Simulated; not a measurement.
A relaxation computed with an electronic-structure code, from input to last step.

```yaml
crystal:
  lattice:
    - [3.9067677553, 0.0, 0.0]
    - [-1.9533838777, 3.3833601228, 0.0]
    - [0.0, 0.0, 4.9656713876]
  atoms:
    - { symbol: Si, position: [0.3333333333, 0.6666666667, 0.75] }
    - { symbol: Si, position: [0.6666666667, 0.3333333333, 0.25] }
    - { symbol: Ni, position: [0.0, 0.0, 0.0] }
    - { symbol: Ni, position: [0.0, 0.0, 0.5] }
    - { symbol: Ni, position: [0.3333333333, 0.6666666667, 0.25] }
    - { symbol: Ni, position: [0.6666666667, 0.3333333333, 0.75] }
basis:
  ecutwfc: 420
kpoints:
  mp_grid: { grid: [12, 12, 8] }
hamiltonian:
  xc: pbesol
scf:
  occupations: { method: gaussian, width: 0.1 }
output:
  forces: true
  stress: true
  eigenvalues: true
relax:
  adjacent_minimum: "off"
  f_tol: 0.01
  max_steps: 30
  cell: { stress_tol: 0.1, fix: [volume] }
```

```bash
dft run input.yaml --threads 2 --pin off --max-ram 5120MiB --backend cpu --events-out ev --progress --plain --runs-dir out
```

Theory: DFT PBEsol, scalar-relativistic, plane waves, PAW.

The volume is held at 1.03 times that of the relaxed cell.

Of 4 frames 3 are shown, positions in Å and forces in eV/Å; the SCF threshold varies from step to step. Steps run on the plane waves of an earlier cell, with a Pulay correction in the pressure. The basis is chosen afresh for the last frame, the zero of the energies, and at times for earlier ones too; energy and pressure step there, also at an unchanged geometry. Spin polarisation was left out; whether the Ni atoms would carry moments isn't shown by this run.

```xyz
6
Lattice="3.9068 0.0000 0.0000 -1.9534 3.3834 0.0000 0.0000 0.0000 4.9657" Properties=species:S:1:pos:R:3:forces:R:3 pbc="T T T" step=1 free_energy_over_end_meV_per_atom=0.09 pressure_GPa=-6.32
Si    0.0000    2.2556    3.7243    0.0000    0.0000    0.0000
Si    1.9534    1.1278    1.2414    0.0000    0.0000    0.0000
Ni    0.0000    0.0000    0.0000    0.0000    0.0000    0.0000
Ni    0.0000    0.0000    2.4828    0.0000    0.0000    0.0000
Ni    0.0000    2.2556    1.2414    0.0000    0.0000    0.0000
Ni    1.9534    1.1278    3.7243    0.0000    0.0000    0.0000
6
Lattice="3.9049 0.0000 0.0000 -1.9525 3.3817 0.0000 0.0000 0.0000 4.9704" Properties=species:S:1:pos:R:3:forces:R:3 pbc="T T T" step=2 free_energy_over_end_meV_per_atom=0.03 pressure_GPa=-6.29
Si    0.0000    2.2545    3.7278    0.0000    0.0000    0.0000
Si    1.9525    1.1272    1.2426    0.0000    0.0000    0.0000
Ni    0.0000    0.0000    0.0000    0.0000    0.0000    0.0000
Ni    0.0000    0.0000    2.4852    0.0000    0.0000    0.0000
Ni    0.0000    2.2545    1.2426    0.0000    0.0000    0.0000
Ni    1.9525    1.1272    3.7278    0.0000    0.0000    0.0000
6
Lattice="3.9017 0.0000 0.0000 -1.9509 3.3790 0.0000 0.0000 0.0000 4.9786" Properties=species:S:1:pos:R:3:forces:R:3 pbc="T T T" step=4 free_energy_over_end_meV_per_atom=0.00 pressure_GPa=-6.23
Si    0.0000    2.2527    3.7339    0.0000    0.0000    0.0000
Si    1.9509    1.1263    1.2446    0.0000    0.0000    0.0000
Ni    0.0000    0.0000    0.0000    0.0000    0.0000    0.0000
Ni    0.0000    0.0000    2.4893    0.0000    0.0000    0.0000
Ni    0.0000    2.2527    1.2446    0.0000    0.0000    0.0000
Ni    1.9509    1.1263    3.7339    0.0000    0.0000    0.0000
```

Time: 11 s on 2 threads of AMD EPYC 9R45 96-Core Processor (Zen 5), with other jobs on the host, peak memory 0.6 GiB.